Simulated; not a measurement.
# Is this AlCu structure a true minimum?

It was relaxed at this level from a cell as deposited in COD.

The calculation used DFT PBE, scalar-relativistic, plane waves, PAW. Plane waves to 420 eV, a k mesh through Γ of 10×10×8 on the computed 10-atom cell and Gaussian smearing (0.10 eV); no spin polarisation.

The cell below (10 atoms, space group C2/m (No. 12)) is relaxed within its symmetry.

```cif
data_structure
_symmetry_space_group_name_H-M 'P 1'
_symmetry_Int_Tables_number 1
_cell_length_a 6.3860
_cell_length_b 6.3860
_cell_length_c 6.9391
_cell_angle_alpha 122.840
_cell_angle_beta 122.840
_cell_angle_gamma 37.450
_cell_volume 141.07
loop_
_atom_site_label
_atom_site_type_symbol
_atom_site_fract_x
_atom_site_fract_y
_atom_site_fract_z
_atom_site_occupancy
Al1 Al 0.50000 0.50000 0.50000 1
Al2 Al 0.15550 0.15550 0.85025 1
Al3 Al 0.84450 0.84450 0.14975 1
Al4 Al 0.37858 0.37858 0.76114 1
Al5 Al 0.62142 0.62142 0.23886 1
Cu1 Cu 0.00000 0.00000 0.00000 1
Cu2 Cu 0.25790 0.25790 0.27464 1
Cu3 Cu 0.74210 0.74210 0.72536 1
Cu4 Cu 0.10949 0.10949 0.44648 1
Cu5 Cu 0.89051 0.89051 0.55352 1
```

For the test it was strained at random (σ = 1.5 % a component), the atoms were moved at random (σ = 0.15 Å), and all was relaxed again on a coarse 6×6×6 mesh (in the run’s order of axes) with 0.20 eV smearing, with no symmetry imposed.

Question: What happens?

Answer: It returns, within 1 meV/atom of the unmoved cell on that mesh and with the same symmetry when read at 0.1 Å. No instability shows in this cell; modes of other wave vectors, which need another repeat, aren't tested.

Wall-clock times with 10 atoms in the input, where recorded: PBE single point, 12 s; PBE cell relaxation (2 runs), 2.5 to 3.6 min each. They ran on 4 threads of Arm Neoverse V2. Launch command: `dft run input.yaml --threads 4 --pin off --max-ram 8192MiB --backend cpu --events-out ev --progress --plain --runs-dir out`. The times give a sense of scale, and aren't a controlled comparison. The hosts were shared, so the times are rough. The program was a development build.
